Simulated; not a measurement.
HfPd, 2 atoms in the cell. The structure is cubic, space group Pm-3m (No. 221). The conventional cell has a = 3.306 Å, b = 3.306 Å, c = 3.306 Å, α = 90.00°, β = 90.00°, γ = 90.00°. Hf (site symmetry m-3m) has 8 Pd at 2.86 Å as nearest neighbours. Pd (site symmetry m-3m) is surrounded by 8 Hf at 2.86 Å. The cell comes from a database or a generator and needn't be the stable form of this composition.

| Property | Result |
| --- | --- |
| Program | unnamed code |
| Task | relaxation of cell and atoms |
| Functional | PBEsol |
| Dispersion | D4 |
| Potentials or basis | all-electron LAPW, scalar-relativistic |
| Basis error allowed | 0.001 eV/atom |
| k mesh | 8 × 8 × 8 |
| Occupations | fermi-dirac, width 0.05 eV |
| Spin | no spin polarisation |

Potentials or basis: all-electron LAPW, scalar-relativistic.

The run is started by

```sh
$ dft run input.yaml --threads 1 --pin off --max-ram 3072MiB --backend cpu --events-out ev --progress --plain --runs-dir out
```

Hardware: 1 thread of Arm Neoverse V2, on a shared host.

Estimate the wall time of this run.

Run time: 61 s on 1 thread of Arm Neoverse V2, on a shared host, peak memory 0.36 GiB. Counts: scf iterations 39, plane waves 365, k points 35, bands 42, ion steps 5.
